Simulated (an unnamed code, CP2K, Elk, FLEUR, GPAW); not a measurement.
Fitting the PBEsol energy curve of Ag

It takes space group Fm-3m (No. 225, cubic). Conventional cell: a = 4.085 Å, b = 4.085 Å, c = 4.085 Å, α = 90.00°, β = 90.00°, γ = 90.00°. Around Ag (site symmetry m-3m) lie 12 Ag at 2.89 Å.

The cell was scaled at fixed shape and fractions and run with CP2K, POTENTIAL_UZH Ag GTH-PBE-q11; TZVP-MOLOPT-PBE-GTH basis; PBEsol, k mesh 11 × 11 × 11 on the cell of 1 atom, fermi-dirac occupations of 0.05 eV, no spin polarisation, no spin-orbit coupling. The potentials were made for PBE. Energies are those that the program minimises, any entropy of the smearing included. For a metal such a mesh isn't converged to the digits shown.

```tsv
V (Å³/atom)	energy over the lowest row (meV/atom)
16.0252	11.28
16.3662	2.64
16.7071	0.00
17.0481	2.59
17.3890	?
17.7300	20.79
18.0710	35.24
```

Task: Fit the third-order Birch-Murnaghan form, give V0, B0 and B′, and predict the energy left open.

Result: With y = (V0/V)^(2/3), E = E0 + (9 V0 B0/16) [(y - 1)³ B′ + (y - 1)² (6 - 4y)]. Least squares through the rows shown give V0 = 16.7004 Å³/atom, E0 = 0.00 meV, B0 = 120.4 GPa (1 eV/Å³ = 160.218 GPa) and B′ = 5.92, with a largest miss of 0.02 meV. At V = 17.3890 the form with these constants gives 9.72 meV; the run gave 9.73 meV an atom. Other set-ups at this level, from all their volumes (Å³/atom, GPa): Elk, all-electron APW+lo, large basis: V0 16.596, B0 120.2; FLEUR, all-electron, FLAPW: V0 16.604, B0 120.6; GPAW, PAW data sets generated for this functional: V0 16.615, B0 119.3; the unnamed code, all-electron LAPW, scalar-relativistic: V0 16.606, B0 120.4. Measured volume: 17.05 Å³/atom at 293.15 K (a printed reference work), so the fit lies -2.1 % from it. The runs are for a static lattice.

Wall-clock times, where recorded: PBEsol equation of state in the unnamed code, 26 s on one thread. The hosts were shared with other jobs. The unnamed code was a development build.
